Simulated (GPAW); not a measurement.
## GaAs in GPAW: the effect of functional

GaAs:

```xyz
4
Lattice="3.9936 0.0000 0.0000 -1.9968 3.4586 0.0000 0.0000 0.0000 6.5861" Properties=species:S:1:pos:R:3 pbc="T T T"
As    1.9968    1.1529    5.7564
As    0.0000    2.3057    2.4633
Ga    1.9968    1.1529    3.2929
Ga    0.0000    2.3057    6.5860
```

Measurements of this composition are mostly on another form, of space group No. 216.

Alike in all runs:

- Program: GPAW 26.7.0
- Task: dielectric tensor
- Cutoff: 500 eV
- Basis: pw
- k mesh: 6 × 6 × 4
- Occupations: fermi-dirac, width 0.001 eV
- Spin: no spin polarisation

```csv
functional,potentials or basis,dielectric constant (mean)
PBEsol,PAW data sets generated in the run's folder for this functional,?
PBE,GPAW PAW data sets (gpaw-data 1.2.1),16.42
GLLB-SC,the program's PAW data sets (release 1.2.1) made for this functional,12.45
RPBE,the program's PAW data sets (release 1.2.1) made for this functional,13.67
```

Question: What does the run with functional PBEsol give?

Answer: Dielectric constant 19.36 mean.

Caveats: the long-wavelength limit can be off by a per cent or two; a model potential gives levels but no total energy (some runs); response on these states lacks terms of the Hamiltonian (some runs).

Timing: 4 timed runs behind this (inputs of 4 atoms) took 6.3 to 7.4 min of wall time each, on one thread of Intel Xeon at 2.5 GHz (Skylake/Cascade Lake). The hosts were shared with other jobs, which can slow a run.
